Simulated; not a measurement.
RbCdF₃, space group Pm-3m, a band structure

Run with the DFT code, driven from Python.

`bands_rbcdf3.py`
```python
"""Bands of RbCdF3 along a path through the zone."""

import warnings

import dft as az
import numpy as np

SETTINGS = {
    "k_density": 2.8,
    "functional": "lda",
    "extra_bands": 10,
}

warnings.simplefilter("ignore", az.DeckWarning)

lattice = az.Lattice.of(
    [4.42498073, 0.0, 0.0],
    [0.0, 4.42498073, 0.0],
    [0.0, 0.0, 4.42498073],
)
sites = [
    ("Rb", [0.0, 0.0, 0.0]),
    ("Cd", [0.5, 0.5, 0.5]),
    ("F", [0.0, 0.5, 0.5]),
    ("F", [0.5, 0.0, 0.5]),
    ("F", [0.5, 0.5, 0.0]),
]
rbcdf3 = az.Crystal(lattice=lattice)
for symbol, position in sites:
    rbcdf3 = rbcdf3.atom(symbol, position)

# high-symmetry points in fractions of the reciprocal vectors
path = [
    ("G", (0.0, 0.0, 0.0)),
    ("X", (0.0, 0.5, 0.0)),
    ("M", (0.5, 0.5, 0.0)),
    ("G", (0.0, 0.0, 0.0)),
    ("R", (0.5, 0.5, 0.5)),
    ("X", (0.0, 0.5, 0.0)),
]
model = (
    rbcdf3.calculation()
    .occupations(az.OccupationsMethod.FIXED)
    .kpoints(density=SETTINGS["k_density"])
    .functional(SETTINGS["functional"])
    .band_structure([point for _, point in path], intervals=6)
    .scf(extra_bands=SETTINGS["extra_bands"])
)
res = model.run(threads=1, backend="cpu")
r = res.report

n_atoms = len(r["lattice"]["sites"])
print("F =", round(r["free_energy_ev"], 4), "eV for", n_atoms, "atoms")
print("E(sigma -> 0) =", round(r["energy_sigma0_ev"], 4), "eV, TS =", round(r["entropy_ts_ev"], 5), "eV")
print("closed by", r["closed_by"], "after", r["n_iterations"], "iterations")

bands = res.band_structure()
fermi = bands.fermi_energy_ev
print(f"zero of the bands: {fermi:.3f} eV, the Fermi level found on the SCF mesh")
levels = bands.channels[0].eigenvalues_ev - fermi
filled = round(r["n_electrons"]) // 2
valence, conduction = levels[:, filled - 1], levels[:, filled]
print("k (fractions)              top valence  bottom conduction (eV)")
for k, lo, hi in zip(bands.kpoints_frac, valence, conduction):
    print(f"{k[0]:7.3f} {k[1]:7.3f} {k[2]:7.3f} {lo:12.3f} {hi:13.3f}")
print(f"on this path: least direct gap {np.min(conduction - valence):.3f} eV, least gap {conduction.min() - valence.max():.3f} eV")
```

```console
$ python bands_rbcdf3.py
F = -13673.6499 eV for 5 atoms
E(sigma -> 0) = -13673.6499 eV, TS = 0.0 eV
closed by deck_thresholds after 7 iterations
zero of the bands: 3.941 eV, the Fermi level found on the SCF mesh
k (fractions)              top valence  bottom conduction (eV)
  0.000   0.000   0.000       -1.555         2.901
  0.000   0.083   0.000       -1.555         3.027
  0.000   0.167   0.000       -1.547         3.385
  0.000   0.250   0.000       -1.524         3.918
  0.000   0.333   0.000       -1.492         4.548
  0.000   0.417   0.000       -1.465         5.160
  0.000   0.500   0.000       -1.454         5.473
  0.083   0.500   0.000       -1.451         5.524
  0.167   0.500   0.000       -1.074         5.673
  0.250   0.500   0.000       -0.661         5.912
  0.333   0.500   0.000       -0.310         6.207
  0.417   0.500   0.000       -0.081         6.477
  0.500   0.500   0.000       -0.002         6.594
  0.417   0.417   0.000       -0.156         6.333
  0.333   0.333   0.000       -0.557         5.591
  0.250   0.250   0.000       -1.036         4.663
  0.167   0.167   0.000       -1.365         3.792
  0.083   0.083   0.000       -1.514         3.147
  0.000   0.000   0.000       -1.555         2.901
  0.083   0.083   0.083       -1.515         3.262
  0.167   0.167   0.167       -1.375         4.144
  0.250   0.250   0.250       -1.067         5.225
  0.333   0.333   0.333       -0.590         6.244
  0.417   0.417   0.417       -0.167         7.017
  0.500   0.500   0.500        0.000         7.389
  0.417   0.500   0.417       -0.059         7.144
  0.333   0.500   0.333       -0.233         6.705
  0.250   0.500   0.250       -0.522         6.249
  0.167   0.500   0.167       -0.911         5.849
  0.083   0.500   0.083       -1.351         5.572
  0.000   0.500   0.000       -1.454         5.473
on this path: least direct gap 4.456 eV, least gap 2.901 eV
```

Reading the output:
- Absolute energies stand on the zero of these potentials, so only differences at equal settings mean something. A total without «per atom» is that of the cell as typed.
- Semilocal gaps usually lie well under measured ones.
- Under fixed occupations the level called the Fermi level is the highest filled one on the SCF mesh; off the mesh a filled band can lie a little above it.
- The structure comes from a database of computed cells and needn't be a stable or known phase.
- Levels are Kohn-Sham eigenvalues on this mesh, without spin-orbit coupling.
- Hardware and time: 3.6 s on 1 thread of AMD EPYC 7R13 Processor (Zen 3), on a shared host, peak memory 0.4 GiB.

(Lines on the test bed's own set-up are left out of the output.)
